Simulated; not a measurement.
AlIr, DFT, PBE, PAW with the program's default frozen-core files, scalar-relativistic, on 1 thread of Arm Neoverse V1 (shared host).

Command: `dft run input.yaml --threads 1 --pin off --max-ram 2048MiB --backend cpu --events-out ev --progress --plain --runs-dir out`

```yaml
crystal:
  lattice:
    - [2.99455485, 0.0, 0.0]
    - [0.0, 2.99455485, 0.0]
    - [0.0, 0.0, 2.99455485]
  atoms:
    - { symbol: Al, position: [0.0, 0.0, 0.0] }
    - { symbol: Ir, position: [0.5, 0.5, 0.5] }
kpoints:
  mp_grid: { grid: [14, 14, 14] }
scf:
  occupations: { method: fermi_dirac, width: 0.05 }
hamiltonian:
  xc: pbe
  pseudopotentials: { kind: paw }
output:
  forces: true
  stress: true
relax:
  f_tol: 0.005
  max_steps: 50
  cell: {}
```

Q: How large is the problem that the program sets up?

A: 120 irreducible k-points, 515 plane waves at Γ, 14 bands.

Q: About how long does it take?

A: 13 s of wall time for 30 SCF iterations over 4 geometries. Times on shared machines scatter by tens of per cent.
